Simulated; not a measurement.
**Straining CaPb₃**

The calculation used DFT PBEsol, scalar-relativistic, plane waves, PAW. Run with 420 eV cutoff, 12×12×12 k-mesh, Gaussian smearing of 0.10 eV, no spin polarisation.

Starting point, cell and atoms relaxed:

```yaml
crystal:
  lattice:
    - [4.86150, 0.00000, 0.00000]
    - [0.00000, 4.86150, 0.00000]
    - [0.00000, 0.00000, 4.86150]
  atoms:
    - { symbol: Ca, position: [0.00000, 0.00000, 0.00000] }
    - { symbol: Pb, position: [0.00000, 0.50000, 0.50000] }
    - { symbol: Pb, position: [0.50000, 0.00000, 0.50000] }
    - { symbol: Pb, position: [0.50000, 0.50000, 0.00000] }
```

Deformation: shear that moves c along a by the strain times its height over the a-b plane, the cell held and the atoms relaxed, all within the symmetry that the strain leaves. Energies are extrapolated to zero smearing.

Spin–orbit coupling is left out, which can shift energies with elements as heavy as these.

Problem. Give the structure at +8.0 %.

Solution.
```yaml
crystal:
  lattice:
    - [4.86150, 0.00000, 0.00000]
    - [0.00000, 4.86150, 0.00000]
    - [0.38892, 0.00000, 4.86150]
  atoms:
    - { symbol: Ca, position: [0.00000, 0.00000, 0.00000] }
    - { symbol: Pb, position: [0.00000, 0.50000, 0.50000] }
    - { symbol: Pb, position: [0.50000, 0.00000, 0.50000] }
    - { symbol: Pb, position: [0.50000, 0.50000, 0.00000] }
```
Space group P2/m (10), 14.2 meV/atom over the relaxed crystal.

Cost: 6 runs of about 7.2 core-minutes in all, on Arm Neoverse V2 (shared hosts).